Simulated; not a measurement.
# Sensitivity of the gradients in BaIn2Te4 to the input

This input was run with an electronic-structure code:

```yaml
crystal:
  lattice:
    - [3.37, -5.8105, 0.0]
    - [3.37, 5.8105, 0.0]
    - [0.0, 0.0, 11.634]
  atoms:
    - { symbol: Ba, position: [0.5, 0.5, 0.25] }
    - { symbol: Ba, position: [0.5, 0.5, 0.75] }
    - { symbol: In, position: [0.7517207194, 0.2485800293, 0.0] }
    - { symbol: In, position: [0.2482792806, 0.7514199707, 0.0] }
    - { symbol: In, position: [0.2485800293, 0.7517207194, 0.5] }
    - { symbol: In, position: [0.7514199707, 0.2482792806, 0.5] }
    - { symbol: Te, position: [0.8108614611, 0.6961242225, 0.0] }
    - { symbol: Te, position: [0.1891385389, 0.3038757775, 0.0] }
    - { symbol: Te, position: [0.6961242225, 0.8108614611, 0.5] }
    - { symbol: Te, position: [0.3038757775, 0.1891385389, 0.5] }
    - { symbol: Te, position: [0.0, 0.5, 0.3078597422] }
    - { symbol: Te, position: [0.5, 0.0, 0.1921402578] }
    - { symbol: Te, position: [0.0, 0.5, 0.6921402578] }
    - { symbol: Te, position: [0.5, 0.0, 0.8078597422] }
kpoints:
  mp_grid: { grid: [4, 4, 2] }
scf:
  occupations: { method: fermi_dirac, width: 0.02 }
  mixing: { preconditioner: ldos }
hamiltonian:
  xc: pbe
  pseudopotentials: { kind: paw }
output:
  forces: true
  stress: true
  populations: true
  efg:
    quadrupole_moments_barn: { Ba: 0.236, In: 0.772 }
    contact_densities: true
```

It converged. Of its output the block on the nuclei alone is shown, without the SCF iterations, energies, forces and stress (one atom of each set):

```
--- PAW observables at the nuclei: V_zz in 10²¹ V/m², potentials from the cell's mean, atoms counted from 1 ---
  atom   1  Ba V_zz =    +2.479045   η = 0.6084   by run symmetry: allowed   C_q = +14.1466 MHz
            electrostatic potential = -9623.961864 V   contact ρ = 2065462.876485 e/Å³
  atom   3  In V_zz =    +1.166202   η = 0.0380   by run symmetry: allowed   C_q = +21.7693 MHz
            electrostatic potential = -7938.120190 V   contact ρ = 1133018.298616 e/Å³
  atom   7  Te V_zz =   -42.024237   η = 0.2251   by run symmetry: allowed
            electrostatic potential = -8648.690124 V   contact ρ = 1468733.706202 e/Å³
  atom  11  Te V_zz =   -41.380218   η = 0.1429   by run symmetry: allowed
            electrostatic potential = -8648.690719 V   contact ρ = 1468732.811433 e/Å³
```

(1) Can these gradients be trusted, and how do they compare with a run on standard settings?

Answers

(1) Not as converged values. Against the standard input the change is `scf.mixing.preconditioner`: not typed → ldos; `kpoints.mp_grid.grid`: [5, 5, 3] → [4, 4, 2]. A site carries the number of its first atom; V_zz in 10²¹ V/m².

```tsv
site	atom	V_zz standard	η standard	V_zz here	η here
Ba	1	2.50	0.59	2.48	0.61
In	3	1.18	0.11	1.17	0.04
Te7	7	-41.8	0.22	-42.0	0.23
Te11	11	-41.5	0.13	-41.4	0.14
```

The largest change of V_zz is on Te7, from -41.8 to -42.0. In per cent, |V_zz| changes by -1 on Ba, -1 on In, 0 on Te (all sites that start above 0.5). In the changed run the k-mesh is coarser than the standard one, so its values aren't converged ones.

On the reference run: At this cell the PBE pressure is 6 GPa, so with PBE the cell would grow if it were relaxed. Without spin–orbit coupling the gradients at and beside Te can be off by some per cent, at some sites by more. With a gap of 0.4 eV on this mesh, the gradients can still move by some per cent as the k-mesh gets denser.

Cost: of two timed runs behind this (inputs of 14 atoms), the shorter needed 46 s of wall time and the longer 3 min, on one thread of Intel Xeon Platinum 8488C (Sapphire Rapids). Launch command: `dft run input.yaml --threads 1 --pin off --max-ram 3072MiB --backend cpu --events-out ev --progress --plain --runs-dir out`. The hosts were shared, so the times are rough. The program was a development build.
